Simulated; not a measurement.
Debugging an SCF with some post-processing of CaO, space group Fm-3m (Python API).

`cao_report.py`:
```python
# -*- coding: utf-8 -*-
'''One SCF of CaO and its post-processing.'''

import dft as az
import numpy as np
from pymatgen.core import Structure

vectors = np.array([
    [0.0, 2.4065, 2.4065],
    [2.4065, 0.0, 2.4065],
    [2.4065, 2.4065, 0.0],
])
cell = (
    az.Lattice.of(vectors)
    .atom('Ca', (0.0, 0.0, 0.0))
    .atom('O', (0.5, 0.5, 0.5))
)

job = (
    cell.calculation()
    .basis(510)
    .functional('pbe')
    .occupations(az.OccupationsMethod.COLD, width=0.05)
    .k_points(density=2.5)
    .band_table()
    .bader_charges()
)
result = job.run(threads=1, pin='off')
r = result.report

n_atoms = len(r['lattice']['sites'])
print('F =', round(r['free_energy_ev'], 4), 'eV for', n_atoms, 'atoms')
print('E(sigma -> 0) =', round(r['energy_sigma0_ev'], 4), 'eV, TS =', round(r['entropy_ts_ev'], 5), 'eV')
print('closed by', r['closed_by'], 'after', r['n_iterations'], 'iterations')

print(job.to_python())

table = np.array(r['eigenvalues_ev']) - r['fermi_energy_ev']
filling = np.array(r['occupations'])
weights = np.tile(r['kweights'], len(table) // len(r['kweights']))
print('band   lowest  highest (eV from E_F)  electrons')
for band in range(table.shape[1]):
    if table[:, band].max() > -8:
        print(f'{band + 1:4d} {table[:, band].min():8.3f} {table[:, band].max():8.3f} {weights @ filling[:, band]:18.4f}')
print('electrons counted from the table:', round(float(weights @ filling.sum(axis=1)), 5))

# direct or indirect, as far as the mesh can tell
levels = np.array(r['eigenvalues_ev'])
filled = round(r['n_electrons'] / 2)
top, bottom = levels[:, filled - 1], levels[:, filled]
print('top of band', filled, 'at k =', r['kpoints_frac'][top.argmax()], f'{top.max():.4f} eV')
print('bottom of band', filled + 1, 'at k =', r['kpoints_frac'][bottom.argmin()], f'{bottom.min():.4f} eV')
print(f'gap by band count {bottom.min() - top.max():.3f} eV, least direct gap {(bottom - top).min():.3f} eV')

final = Structure(result.lattice.cell_ang, [s.symbol for s in result.lattice.sites], [s.position_frac for s in result.lattice.sites])
# count neighbours out to a fixed multiple of the shortest distance
for index, (site, neighbours) in enumerate(zip(final, final.get_all_neighbors(5.5))):
    first = min(n.nn_distance for n in neighbours)
    shell = [n for n in neighbours if n.nn_distance < 1.2 * first]
    mean = sum(n.nn_distance for n in shell) / len(shell)
    print(f'atom {index} {site.specie.symbol}: {len(shell)} neighbours within 1.2 of the shortest distance, mean {mean:.3f} A')

charges = result.bader_charges()
for atom in charges.atoms:
    print(f'Bader charge {atom.symbol:2s} {atom.partial_charge_e:+.3f} e')

print(final.to(fmt='poscar'))
```

```console
$ python cao_report.py
Traceback (most recent call last):
  File "cao_report.py", line 24, in <module>
    .k_points(density=2.5)
     ^^^^^^^^
AttributeError: 'Calculation' object has no attribute 'k_points'. Did you mean: 'kpoints'?
$ echo $?
1
```

Why does it end like this?

The fault: the chain has no step of that name. The correction:

`cao_report.py`
```python
# -*- coding: utf-8 -*-
'''One SCF of CaO and its post-processing.'''

import dft as az
import numpy as np
from pymatgen.core import Structure

vectors = np.array([
    [0.0, 2.4065, 2.4065],
    [2.4065, 0.0, 2.4065],
    [2.4065, 2.4065, 0.0],
])
cell = (
    az.Lattice.of(vectors)
    .atom('Ca', (0.0, 0.0, 0.0))
    .atom('O', (0.5, 0.5, 0.5))
)

job = (
    cell.calculation()
    .basis(510)
    .functional('pbe')
    .occupations(az.OccupationsMethod.COLD, width=0.05)
    .kpoints(density=2.5)
    .band_table()
    .bader_charges()
)
result = job.run(threads=1, pin='off')
r = result.report

n_atoms = len(r['lattice']['sites'])
print('F =', round(r['free_energy_ev'], 4), 'eV for', n_atoms, 'atoms')
print('E(sigma -> 0) =', round(r['energy_sigma0_ev'], 4), 'eV, TS =', round(r['entropy_ts_ev'], 5), 'eV')
print('closed by', r['closed_by'], 'after', r['n_iterations'], 'iterations')

print(job.to_python())

table = np.array(r['eigenvalues_ev']) - r['fermi_energy_ev']
filling = np.array(r['occupations'])
weights = np.tile(r['kweights'], len(table) // len(r['kweights']))
print('band   lowest  highest (eV from E_F)  electrons')
for band in range(table.shape[1]):
    if table[:, band].max() > -8:
        print(f'{band + 1:4d} {table[:, band].min():8.3f} {table[:, band].max():8.3f} {weights @ filling[:, band]:18.4f}')
print('electrons counted from the table:', round(float(weights @ filling.sum(axis=1)), 5))

# direct or indirect, as far as the mesh can tell
levels = np.array(r['eigenvalues_ev'])
filled = round(r['n_electrons'] / 2)
top, bottom = levels[:, filled - 1], levels[:, filled]
print('top of band', filled, 'at k =', r['kpoints_frac'][top.argmax()], f'{top.max():.4f} eV')
print('bottom of band', filled + 1, 'at k =', r['kpoints_frac'][bottom.argmin()], f'{bottom.min():.4f} eV')
print(f'gap by band count {bottom.min() - top.max():.3f} eV, least direct gap {(bottom - top).min():.3f} eV')

final = Structure(result.lattice.cell_ang, [s.symbol for s in result.lattice.sites], [s.position_frac for s in result.lattice.sites])
# count neighbours out to a fixed multiple of the shortest distance
for index, (site, neighbours) in enumerate(zip(final, final.get_all_neighbors(5.5))):
    first = min(n.nn_distance for n in neighbours)
    shell = [n for n in neighbours if n.nn_distance < 1.2 * first]
    mean = sum(n.nn_distance for n in shell) / len(shell)
    print(f'atom {index} {site.specie.symbol}: {len(shell)} neighbours within 1.2 of the shortest distance, mean {mean:.3f} A')

charges = result.bader_charges()
for atom in charges.atoms:
    print(f'Bader charge {atom.symbol:2s} {atom.partial_charge_e:+.3f} e')

print(final.to(fmt='poscar'))
```

After the fix:

```console
$ python cao_report.py
F = -2387.7267 eV for 2 atoms
E(sigma -> 0) = -2387.7267 eV, TS = 0.0 eV
closed by deck_thresholds after 8 iterations
(
    az.Lattice.of(((0.0, 2.4065, 2.4065), (2.4065, 0.0, 2.4065), (2.4065, 2.4065, 0.0)))
    .atom("Ca", (0.0, 0.0, 0.0))
    .atom("O", (0.5, 0.5, 0.5))
    .calculation()
    .basis(cutoff=510.0)
    .kpoints(spacing=0.4)
    .functional("pbe")
    .occupations(method="cold", width=0.05)
    .bader_charges()
    .band_table(publish=True)
)

band   lowest  highest (eV from E_F)  electrons
   6   -4.479   -1.863             2.0000
   7   -3.047   -1.863             2.0000
   8   -3.047   -1.863             2.0000
   9    1.792    5.175             0.0000
  10    3.960    6.473             0.0000
  11    4.364    7.011             0.0000
  12    4.364    7.649             0.0000
electrons counted from the table: 16.0
top of band 8 at k = [0.0, 0.0, 0.0] 7.6495 eV
bottom of band 9 at k = [0.0, -0.5, -0.5] 11.3048 eV
gap by band count 3.655 eV, least direct gap 4.030 eV
atom 0 Ca: 6 neighbours within 1.2 of the shortest distance, mean 2.406 A
atom 1 O: 6 neighbours within 1.2 of the shortest distance, mean 2.406 A
Bader charge Ca +1.480 e
Bader charge O  -1.480 e
Ca1 O1
1.0
   0.0000000000000000    2.4064999999999999    2.4064999999999999
   2.4064999999999999    0.0000000000000000    2.4064999999999999
   2.4064999999999999    2.4064999999999999    0.0000000000000000
Ca O
1 1
direct
   0.0000000000000000    0.0000000000000000    0.0000000000000000 Ca
   0.5000000000000000    0.5000000000000000    0.5000000000000000 O
```

Absolute energies stand on the zero of these potentials, so only differences at equal settings mean something. A total without «per atom» is that of the cell as typed. Semilocal gaps usually lie well under measured ones. The computed bands are complete only to about 4.4 eV above the Fermi level. The Fermi level of a run with fixed occupations marks the highest occupied state on its mesh, not mid-gap. In a crystal with a gap the Fermi level's place inside it depends on smearing and mesh. The starting cell is as deposited in a crystallographic database; the results hold for this polymorph, which needn't be the stable one. Gaps and levels are Kohn-Sham values on a finite set of k-points. Run time: 12 s on 1 thread of Intel(R) Xeon(R) Platinum 8223CL CPU @ 3.00GHz (Skylake/Cascade Lake), with other jobs on the host, peak memory 0.36 GiB.

(A comment or docstring line of the script was reworded after the run, the code is as it ran; lines on the test bed's own set-up are left out of the output.)
